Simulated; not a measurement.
Structure: a 6-atom cell of Rb₂O (Fm-3m) from a materials database, at its r2SCAN minimum. The symmetry is Fm-3m (No. 225, cubic); conventional cell a = 6.748 Å, 25.61 Å³ an atom. Rb is surrounded by 4 O at 2.92 Å; O is surrounded by 8 Rb at 2.92 Å. The runs used a cell of 6 atoms, 2 times the primitive one, so meshes, points and the kind of gap refer to a folded zone.

```cif
data_structure
_symmetry_space_group_name_H-M 'Fm-3m'
_symmetry_Int_Tables_number 225
_cell_length_a 6.7483
_cell_length_b 6.7483
_cell_length_c 6.7483
_cell_angle_alpha 90.000
_cell_angle_beta 90.000
_cell_angle_gamma 90.000
_cell_volume 307.32
loop_
_atom_site_label
_atom_site_type_symbol
_atom_site_symmetry_multiplicity
_atom_site_Wyckoff_symbol
_atom_site_fract_x
_atom_site_fract_y
_atom_site_fract_z
_atom_site_occupancy
Rb1 Rb 8 c 0.75000 0.25000 0.75000 1
O1 O 4 b 0.50000 0.00000 0.00000 1
```

3 runs of a plane-wave code on this cell differ in the functional (and in the settings that go with it). Levels are in eV from each run's valence top; v1 is the last filled band, c1 the first empty one.

Run A, mean stress +1.4 GPa (compression positive):
```tsv
point	v5	v3	v1	c1	c2	c3
Γ	-0.66	-0.66	0.00	1.49	2.71	4.50
X	-0.77	0.00	0.00	2.71	2.71	5.41
U	-0.50	-0.11	-0.09	2.95	3.09	4.91
K	-0.56	-0.46	-0.09	2.42	2.95	4.71
L	-0.32	-0.27	-0.27	3.49	3.49	5.95
W	-0.32	-0.30	-0.04	3.05	3.09	4.17
```

Run B, mean stress +0.2 GPa (compression positive):
```tsv
point	v5	v3	v1	c1	c2	c3
Γ	-0.68	-0.68	0.00	3.40	4.67	6.65
X	-0.78	0.00	0.00	4.67	4.67	7.61
U	-0.52	-0.11	-0.09	4.90	5.04	7.06
K	-0.58	-0.48	-0.09	4.34	4.91	6.85
L	-0.32	-0.29	-0.29	5.48	5.48	8.10
W	-0.33	-0.31	-0.03	5.00	5.02	6.26
```

Run C, mean stress +0.3 GPa (compression positive):
```tsv
point	v5	v3	v1	c1	c2	c3
Γ	-0.67	-0.67	0.00	2.68	3.92	5.88
X	-0.77	0.00	0.00	3.92	3.92	6.84
U	-0.51	-0.11	-0.09	4.16	4.29	6.30
K	-0.57	-0.48	-0.09	3.60	4.16	6.08
L	-0.31	-0.29	-0.29	4.72	4.72	7.33
W	-0.33	-0.31	-0.03	4.25	4.27	5.50
```

Question: Match the runs to PBE, HSE06, PBE0.

Answer: A is PBE, B is PBE0, C is HSE06. In order of the gap: PBE 1.49, HSE06 2.68, PBE0 3.40 eV.

Spin-unpolarised throughout; all numbers are computed.

The runs are scalar-relativistic, without spin-orbit coupling.

The program warns that its thresholds are loose for a hybrid's stress.

The meshes of the hybrids are coarse, so their gaps aren't converged to the digits shown.

Wall time of the runs with 6 atoms in the input: PBE band structure, 5.7 s; r2SCAN relaxation, 38 s; PBE relaxation, 60 s; HSE06 single point, 82 s; PBE0 single point, 83 s. They ran on 4 threads of Arm Neoverse V2. Launch command: `dft run input.yaml --threads 4 --pin off --max-ram 5529MiB --backend cpu --events-out ev --progress --plain --runs-dir out`. Each time covers all that its run computed. The hosts were shared, and the program was a development build.
